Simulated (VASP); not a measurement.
Here is a VASP 6.6.1 calculation.

The input INCAR:

```
SYSTEM = MnSe
ALGO = Normal ; EDIFF = 1E-7
EDIFFG = -0.004 ; ENCUT = 600
GGA = PS ; IBRION = 2
ISIF = 3 ; ISMEAR = 0
ISPIN = 2 ; LASPH = .True.
LCHARG = .False. ; LDAU = .True.
LDAUJ = 0 0 ; LDAUL = 2 -1
LDAUPRINT = 1 ; LDAUTYPE = 2
LDAUU = 3.9 0 ; LMAXMIX = 4
LORBIT = 11 ; LREAL = .False.
LWAVE = .False. ; MAGMOM = 5 -5 0 0
NELM = 150 ; NSW = 80
PREC = Accurate ; SIGMA = 0.02
```

File KPOINTS:

```
k-points
0
Gamma
  7 7 7
  0 0 0
```

Contents of POSCAR:

```
MnSe
1.0
   -2.7200000000     -2.7200000000      5.4400000000
   -5.4400000000     -2.7200000000      2.7200000000
   -2.7200000000     -5.4400000000      2.7200000000
Mn Se
2 2
Direct
    0.0000000000      0.0000000000      0.0000000000
    0.5000000000      0.5000000000      0.5000000000
    1.2500000000     -0.7500000000     -0.7500000000
    1.7500000000     -0.2500000000     -0.2500000000
```

Potentials or basis: VASP PAW PBE potentials, release 64 (Mn_pv, Se).

Launch:

```bash
$ cat potpaw_PBE.64/Mn_pv/POTCAR potpaw_PBE.64/Se/POTCAR > POTCAR
$ mpirun -np 1 vasp_std > vasp.out
```

**Question.** What does it give for the relaxed volume?

**Answer.** 20.05 Å³/atom.

**Question.** What does it give for the site moments?

**Answer.** Mn +4.50, -4.50; Se +0.00 μB.

**Question.** Estimate the space group after relaxing (to 0.05 Å).

**Answer.** Fm-3m (No. 225).

**Question.** What does it give for the net moment?

**Answer.** 0.00 μB per cell.

Eigenvalues of the final occupation matrices:
```
    site  spin  trace               eigenvalues
site 1 d     1   4.69  0.93 0.93 0.93 0.95 0.95
site 1 d     2   0.23  0.02 0.02 0.02 0.09 0.09
site 2 d     1   0.23  0.02 0.02 0.02 0.09 0.09
site 2 d     2   4.69  0.93 0.93 0.93 0.95 0.95
```

Caveat: the PAW data sets were made with another functional, which shifts forces and pressure a little; an odd mesh through Γ misses points on the zone boundary, where band edges often lie. The state reached can hang on the start; a lower one may exist.

Cost: the PBEsol+U cell relaxation behind this (4 atoms in its input) took 16 min of wall time on one MPI rank of Intel Xeon Platinum 8488C (Sapphire Rapids). The host was shared, so the time is rough.
